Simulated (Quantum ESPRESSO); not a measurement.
# ZrRh (Pm-3m) in Quantum ESPRESSO: equation of state

How stiff is ZrRh in PBE, and what volume does it want? The cell is scaled to several volumes.

All numbers are computed with Quantum ESPRESSO 7.5; they aren't measurements. Logs are shortened: lines on timing, memory, paths and dates and some standing lists are left out, and cuts for length are marked.

## Step 1: The structure

Symmetry: Pm-3m, No. 221, cubic system. The conventional cell has a = 3.283 Å, b = 3.283 Å, c = 3.283 Å, α = 90.00°, β = 90.00°, γ = 90.00°. Rh (site symmetry m-3m) has 8 Zr at 2.84 Å as nearest neighbours. Zr (site symmetry m-3m) has 8 Rh at 2.84 Å as nearest neighbours.

The cell comes from a database or a generator and needn't be the stable form of this composition.

## Step 2: Single point, PBE, 16.63 Å³/atom

Contents of pw.in:

```
&CONTROL
  calculation = 'scf'
  prefix = 'pwscf'
  outdir = './tmp'
  pseudo_dir = './pseudo'
  tprnfor = .true.
  tstress = .true.
  disk_io = 'nowf'
/
&SYSTEM
  ibrav = 0
  nat = 2
  ntyp = 2
  ecutwfc = 60
  ecutrho = 440
  nbnd = 22
  occupations = 'smearing'
  smearing = 'fd'
  degauss = 0.00367493
/
&ELECTRONS
  conv_thr = 4d-10
  electron_maxstep = 120
  mixing_beta = 0.5
/
ATOMIC_SPECIES
Rh   102.9055 Rh_ONCV_PBE-1.0.oncvpsp.upf
Zr    91.2240 Zr_pbe_v1.uspp.F.UPF
CELL_PARAMETERS angstrom
   3.2157095851    0.0000000000    0.0000000000
   0.0000000000    3.2157095851    0.0000000000
   0.0000000000    0.0000000000    3.2157095851
ATOMIC_POSITIONS crystal
Rh     0.0000000000    0.0000000000    0.0000000000
Zr     0.5000000000    0.5000000000    0.5000000000
K_POINTS automatic
8 8 8 0 0 0
```

Potentials or basis: SSSP 1.3 efficiency PBE.

Command:

```sh
> OMP_NUM_THREADS=1 pw.x -in pw.in > pw.out
```

pw.out:

```text
This program is part of the open-source Quantum ESPRESSO suite
     for quantum simulation of materials; please cite
[... 9 lines left out ...]
     --------------------
     sticks:   dense  smooth     PW     G-vecs:    dense   smooth      PW
     Sum        1305     697    221                35033    13997    2469

     Using Slab Decomposition

     bravais-lattice index     =            0
     lattice parameter (alat)  =       6.0768  a.u.
     unit-cell volume          =     224.4022 (a.u.)^3
     number of atoms/cell      =            2
     number of atomic types    =            2
     number of electrons       =        29.00
     number of Kohn-Sham states=           22
     kinetic-energy cutoff     =      60.0000  Ry
     charge density cutoff     =     440.0000  Ry
     scf convergence threshold =      4.0E-10
     mixing beta               =       0.5000
     number of iterations used =            8  plain     mixing
     Exchange-correlation= SLA  PW   PBE  PBE
                           (   1   4   3   4   0   0   0)

     celldm(1)=   6.076810  celldm(2)=   0.000000  celldm(3)=   0.000000
     celldm(4)=   0.000000  celldm(5)=   0.000000  celldm(6)=   0.000000

     crystal axes: (cart. coord. in units of alat)
               a(1) = (   1.000000   0.000000   0.000000 )
               a(2) = (   0.000000   1.000000   0.000000 )
               a(3) = (   0.000000   0.000000   1.000000 )

     reciprocal axes: (cart. coord. in units 2 pi/alat)
               b(1) = (  1.000000  0.000000  0.000000 )
               b(2) = (  0.000000  1.000000  0.000000 )
               b(3) = (  0.000000  0.000000  1.000000 )

     PseudoPot. # 1 for Rh read from file:
     Rh_ONCV_PBE-1.0.oncvpsp.upf
     Pseudo is Norm-conserving, Zval = 17.0
     Generated using ONCVPSP code by D. R. Hamann
     Using radial grid of 1442 points,  6 beta functions with:
                l(1) =   0
                l(2) =   0
                l(3) =   1
                l(4) =   1
                l(5) =   2
                l(6) =   2

     PseudoPot. # 2 for Zr read from file:
     Zr_pbe_v1.uspp.F.UPF
     Pseudo is Ultrasoft + core correction, Zval = 12.0
     Generated by new atomic code, or converted to UPF format
     Using radial grid of  887 points,  6 beta functions with:
                l(1) =   0
                l(2) =   0
                l(3) =   1
                l(4) =   1
                l(5) =   2
                l(6) =   2
     Q(r) pseudized with  6 coefficients,  rinner =    1.200   1.200   1.200
                                                       1.200   1.200

     atomic species   valence    mass     pseudopotential
     Rh               17.00   102.90550     Rh( 1.00)
     Zr               12.00    91.22400     Zr( 1.00)

     48 Sym. Ops., with inversion, found

   Cartesian axes

     site n.     atom                  positions (alat units)
         1        Rh     tau(   1) = (   0.0000000   0.0000000   0.0000000  )
         2        Zr     tau(   2) = (   0.5000000   0.5000000   0.5000000  )

     number of k points=    35  Fermi-Dirac smearing, width (Ry)=  0.0037
                       cart. coord. in units 2pi/alat
        k(    1) = (   0.0000000   0.0000000   0.0000000), wk =   0.0039062
        k(    2) = (   0.0000000   0.0000000   0.1250000), wk =   0.0234375
        k(    3) = (   0.0000000   0.0000000   0.2500000), wk =   0.0234375
        k(    4) = (   0.0000000   0.0000000   0.3750000), wk =   0.0234375
        k(    5) = (   0.0000000   0.0000000  -0.5000000), wk =   0.0117188
        k(    6) = (   0.0000000   0.1250000   0.1250000), wk =   0.0468750
[... 27 lines left out ...]
        k(   34) = (   0.3750000  -0.5000000  -0.5000000), wk =   0.0234375
        k(   35) = (  -0.5000000  -0.5000000  -0.5000000), wk =   0.0039062

     Dense  grid:    35033 G-vectors     FFT dimensions: (  45,  45,  45)

     Smooth grid:    13997 G-vectors     FFT dimensions: (  30,  30,  30)

     Check: negative core charge=   -0.000001

     Initial potential from superposition of free atoms

     starting charge      28.9974, renormalised to      29.0000

     negative rho (up, down):  5.940E-02 0.000E+00
     Starting wfcs are   23 randomized atomic wfcs

     Self-consistent Calculation

     iteration #  1     ecut=    60.00 Ry     beta= 0.50
     Davidson diagonalization with overlap
     ethr =  1.00E-02,  avg # of iterations =  3.8

     negative rho (up, down):  6.108E-02 0.000E+00
[... 76 lines left out ...]
     iteration # 10     ecut=    60.00 Ry     beta= 0.50
     Davidson diagonalization with overlap
     ethr =  6.30E-12,  avg # of iterations =  2.8

     negative rho (up, down):  6.272E-02 0.000E+00

     End of self-consistent calculation

          k = 0.0000 0.0000 0.0000 (  1791 PWs)   bands (ev):

   -58.6425 -29.0219 -26.5297 -26.5297 -26.5297  -6.8402  -6.8402  -6.8402
    13.0074  14.7554  14.7554  17.6281  17.6281  17.6281  21.2915  21.2915
    24.6430  24.6430  24.6430  28.5122  28.5122  28.5122
[... 75 lines left out ...]
   -58.6362 -28.9411 -26.5815 -26.5775 -26.5183  -7.3051  -7.2215  -6.7654
    14.8725  15.1194  16.4671  16.4940  18.4507  19.7357  20.5555  21.6530
    22.0002  24.0176  24.3770  25.3597  31.0110  31.6447

          k = 0.0000-0.5000-0.5000 (  1740 PWs)   bands (ev):

   -58.6357 -28.9299 -26.5868 -26.5868 -26.5175  -7.2882  -7.2882  -6.7566
    14.6846  14.9587  16.3108  16.3108  19.0861  19.9019  21.5160  21.5160
    21.9842  24.5047  24.5047  25.0939  30.9722  31.4841

          k = 0.1250 0.1250 0.1250 (  1788 PWs)   bands (ev):
[... 49 lines left out ...]
   -58.6357 -28.9337 -26.5811 -26.5762 -26.5272  -7.3009  -7.2186  -6.8431
    15.1547  15.3602  16.4615  16.4667  18.3803  19.7385  20.0593  21.1934
    21.9233  24.3672  25.0810  26.0257  30.9194  31.0835

          k = 0.1250-0.5000-0.5000 (  1744 PWs)   bands (ev):

   -58.6352 -28.9231 -26.5854 -26.5854 -26.5263  -7.2862  -7.2862  -6.8354
    14.9821  15.2258  16.3148  16.3148  19.0950  19.9049  20.6851  20.6851
    22.2412  25.1188  25.4732  25.4732  30.4773  30.8237

          k = 0.2500 0.2500 0.2500 (  1749 PWs)   bands (ev):
[... 25 lines left out ...]
   -58.6345 -28.9158 -26.5802 -26.5732 -26.5487  -7.2909  -7.2119  -7.0263
    15.8502  15.8720  16.5356  16.5415  18.0667  19.1291  19.6239  20.3645
    22.7498  24.4636  26.7405  27.2544  29.1321  31.2708

          k = 0.2500-0.5000-0.5000 (  1764 PWs)   bands (ev):

   -58.6340 -28.9067 -26.5822 -26.5822 -26.5476  -7.2815  -7.2815  -7.0214
    15.8196  15.8607  16.3677  16.3677  19.1165  19.3750  19.3750  19.8506
    23.0493  25.1799  27.1748  27.1748  28.5294  30.4538

          k = 0.3750 0.3750 0.3750 (  1754 PWs)   bands (ev):
[... 7 lines left out ...]
   -58.6333 -28.8978 -26.5793 -26.5706 -26.5696  -7.2810  -7.2098  -7.1994
    16.1957  16.3239  16.6929  17.2154  17.6181  18.4623  19.4157  19.8819
    23.9401  24.7092  27.4597  28.2025  28.2628  31.2752

          k = 0.3750-0.5000-0.5000 (  1756 PWs)   bands (ev):

   -58.6328 -28.8903 -26.5790 -26.5790 -26.5689  -7.2768  -7.2768  -7.2017
    16.4702  16.5391  16.5391  16.9920  18.2992  18.2992  19.1381  19.5605
    24.3593  25.2422  26.8184  28.8011  28.8011  29.9930

          k =-0.5000-0.5000-0.5000 (  1736 PWs)   bands (ev):

   -58.6323 -28.8834 -26.5776 -26.5776 -26.5776  -7.2749  -7.2749  -7.2749
    16.7117  16.7117  16.7117  17.8041  17.8041  17.8041  19.1472  19.1472
    25.2684  25.2684  26.1330  29.6283  29.6283  29.6283

     the Fermi energy is    20.1551 ev

!    total energy              =    -316.18819777 Ry
     estimated scf accuracy    <          1.1E-10 Ry
     smearing contrib. (-TS)   =      -0.00068076 Ry
     internal energy E=F+TS    =    -316.18751701 Ry

     The total energy is F=E-TS. E is the sum of the following terms:
     one-electron contribution =     -74.19584663 Ry
     hartree contribution      =      53.96186172 Ry
     xc contribution           =     -39.94098952 Ry
     ewald contribution        =    -256.01254258 Ry

     convergence has been achieved in  10 iterations

     negative rho (up, down):  6.272E-02 0.000E+00

     Forces acting on atoms (cartesian axes, Ry/au):

     atom    1 type  1   force =     0.00000000    0.00000000    0.00000000
     atom    2 type  2   force =     0.00000000    0.00000000    0.00000000

     Total force =     0.000000     Total SCF correction =     0.000000

     Computing stress (Cartesian axis) and pressure

     negative rho (up, down):  6.272E-02 0.000E+00
          total   stress  (Ry/bohr**3)                   (kbar)     P=      132.13
   0.00089823   0.00000000   0.00000000          132.13        0.00        0.00
   0.00000000   0.00089823   0.00000000            0.00      132.13        0.00
   0.00000000   0.00000000   0.00089823            0.00        0.00      132.13

=------------------------------------------------------------------------------=
   JOB DONE.
=------------------------------------------------------------------------------=
```

Run time: 17 s. Hardware: 1 thread of Arm Neoverse V2, shared host; peak memory 0.16 GiB.

What came out:

| Quantity | Value |
| --- | --- |
| Free energy | -4301.9596 eV |
| Pressure | 13.2 GPa |
| Band gap on the k mesh | none (metal or under the smearing width) |

## Step 3: Single point, PBE, 16.98 Å³/atom

pw.in, as its differences from that of step 2:

```diff
@@ -29,5 +29,5 @@
 CELL_PARAMETERS angstrom
-   3.2157095851    0.0000000000    0.0000000000
-   0.0000000000    3.2157095851    0.0000000000
-   0.0000000000    0.0000000000    3.2157095851
+   3.2383561734    0.0000000000    0.0000000000
+   0.0000000000    3.2383561734    0.0000000000
+   0.0000000000    0.0000000000    3.2383561734
 ATOMIC_POSITIONS crystal
```

Potentials or basis: SSSP 1.3 efficiency PBE.

Command:

```sh
> OMP_NUM_THREADS=1 pw.x -in pw.in > pw.out
```

Run time: 15 s. Hardware: 1 thread of Arm Neoverse V2, shared host; peak memory 0.17 GiB.

Results (log left out):

* Free energy: -4302.0094 eV
* Pressure: 8.8 GPa
* Band gap on the k mesh: none (metal or under the smearing width)

## Step 4: Single point, PBE, 17.33 Å³/atom

pw.in, as its differences from that of step 3:

```diff
@@ -29,5 +29,5 @@
 CELL_PARAMETERS angstrom
-   3.2383561734    0.0000000000    0.0000000000
-   0.0000000000    3.2383561734    0.0000000000
-   0.0000000000    0.0000000000    3.2383561734
+   3.2606903700    0.0000000000    0.0000000000
+   0.0000000000    3.2606903700    0.0000000000
+   0.0000000000    0.0000000000    3.2606903700
 ATOMIC_POSITIONS crystal
```

Command:

```sh
> OMP_NUM_THREADS=1 pw.x -in pw.in > pw.out
```

Wall time 15 s (1 thread of Arm Neoverse V2, shared host); peak memory 0.18 GiB.

The run converged. Its results:

| Quantity | Value |
| --- | --- |
| Free energy | -4302.0404 eV |
| Pressure | 4.7 GPa |
| Band gap on the k mesh | none (metal or under the smearing width) |

## Step 5: Single point, PBE, 17.69 Å³/atom

pw.in, as its differences from that of step 4:

```diff
@@ -29,5 +29,5 @@
 CELL_PARAMETERS angstrom
-   3.2606903700    0.0000000000    0.0000000000
-   0.0000000000    3.2606903700    0.0000000000
-   0.0000000000    0.0000000000    3.2606903700
+   3.2827227300    0.0000000000    0.0000000000
+   0.0000000000    3.2827227300    0.0000000000
+   0.0000000000    0.0000000000    3.2827227300
 ATOMIC_POSITIONS crystal
```

Command:

```sh
> OMP_NUM_THREADS=1 pw.x -in pw.in > pw.out
```

Run time: 15 s. Hardware: 1 thread of Arm Neoverse V2, shared host; peak memory 0.18 GiB.

Results (log left out):

- Free energy: -4302.0545 eV
- Pressure: 1.1 GPa
- Band gap on the k mesh: none (metal or under the smearing width)

## Step 6: Single point, PBE, 18.04 Å³/atom

pw.in, as its differences from that of step 5:

```diff
@@ -29,5 +29,5 @@
 CELL_PARAMETERS angstrom
-   3.2827227300    0.0000000000    0.0000000000
-   0.0000000000    3.2827227300    0.0000000000
-   0.0000000000    0.0000000000    3.2827227300
+   3.3044632492    0.0000000000    0.0000000000
+   0.0000000000    3.3044632492    0.0000000000
+   0.0000000000    0.0000000000    3.3044632492
 ATOMIC_POSITIONS crystal
```

Potentials or basis: SSSP 1.3 efficiency PBE.

Command:

```sh
> OMP_NUM_THREADS=1 pw.x -in pw.in > pw.out
```

Wall time 15 s (1 thread of Arm Neoverse V2, shared host); peak memory 0.18 GiB.

Results (log left out):

| Item | Value |
| --- | --- |
| Free energy | -4302.0533 eV |
| Pressure | -2.1 GPa |
| Band gap on the k mesh | none (metal or under the smearing width) |

## Step 7: Single point, PBE, 18.40 Å³/atom

pw.in, as its differences from that of step 6:

```diff
@@ -29,5 +29,5 @@
 CELL_PARAMETERS angstrom
-   3.3044632492    0.0000000000    0.0000000000
-   0.0000000000    3.3044632492    0.0000000000
-   0.0000000000    0.0000000000    3.3044632492
+   3.3259214040    0.0000000000    0.0000000000
+   0.0000000000    3.3259214040    0.0000000000
+   0.0000000000    0.0000000000    3.3259214040
 ATOMIC_POSITIONS crystal
```

Command:

```sh
> OMP_NUM_THREADS=1 pw.x -in pw.in > pw.out
```

Wall time 17 s (1 thread of Arm Neoverse V2, shared host); peak memory 0.18 GiB.

The run converged. Its results:

| Quantity | Value |
| --- | --- |
| Free energy | -4302.0384 eV |
| Pressure | -5.1 GPa |
| Band gap on the k mesh | none (metal or under the smearing width) |

## Step 8: Single point, PBE, 18.75 Å³/atom

pw.in, as its differences from that of step 7:

```diff
@@ -29,5 +29,5 @@
 CELL_PARAMETERS angstrom
-   3.3259214040    0.0000000000    0.0000000000
-   0.0000000000    3.3259214040    0.0000000000
-   0.0000000000    0.0000000000    3.3259214040
+   3.3471061880    0.0000000000    0.0000000000
+   0.0000000000    3.3471061880    0.0000000000
+   0.0000000000    0.0000000000    3.3471061880
 ATOMIC_POSITIONS crystal
```

Command:

```sh
> OMP_NUM_THREADS=1 pw.x -in pw.in > pw.out
```

Run time: 16 s. Hardware: 1 thread of Arm Neoverse V2, shared host; peak memory 0.18 GiB.

It converged, with:

| Property | Result |
| --- | --- |
| Free energy | -4302.0112 eV |
| Pressure | -7.7 GPa |
| Band gap on the k mesh | none (metal or under the smearing width) |

## Step 9: Equation of state, PBE

Potentials or basis: SSSP 1.3 efficiency PBE.

This step only gathers the single runs of the series.

Results:

- Equilibrium volume: 17.83 Å³/atom
- Bulk modulus: 166 GPa
- Pressure derivative of the bulk modulus: 4.3

Energy against volume, from the lowest point:
| volume (Å³/atom) | energy (meV/atom) |
| --- | --- |
| 16.626 | 47.44 |
| 16.980 | 22.55 |
| 17.334 | 7.04 |
| 17.688 | 0.00 |
| 18.042 | 0.59 |
| 18.395 | 8.02 |
| 18.749 | 21.63 |
